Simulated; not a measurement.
Take a crystal in which Ca has been replaced by Ba on all its sites, with the cell rescaled by a rough guess (in some cases also distorted within its space group) and nothing relaxed:

```
Ba Cd
1.0
     3.97029    0.00000    0.00000
     0.00000    3.97029    0.00000
     0.00000    0.00000    3.97029
Ba Cd
1 1
Direct
  0.00000 0.00000 0.00000
  0.50000 0.50000 0.50000
```

Computed with DFT PBE, scalar-relativistic, plane waves, PAW.

Settings: cutoff 420 eV, Γ-centred mesh 10×10×10 on the computed 2-atom cell, Gaussian smearing of 0.10 eV; no spin polarisation.

**Question.** What pressure does the cell carry?

**Answer.** The pressure is 6.7 GPa (positive in compression), so the cell would expand.

**Question.** Is it a metal on this mesh?

**Answer.** Yes, a band crosses the Fermi level.

**Question.** What is its energy against the elements in their standard states?

**Answer.** -0.209 eV/atom at this unrelaxed geometry, with the elements in the same functional.

Spin-orbit coupling is left out, which matters for the bands of heavy elements.

Cost: 3 timed runs behind this needed 3.5 to 11 s of wall time each, on one thread (processor not recorded). For example: PBE single point, 9.5 s. The program was a development build.
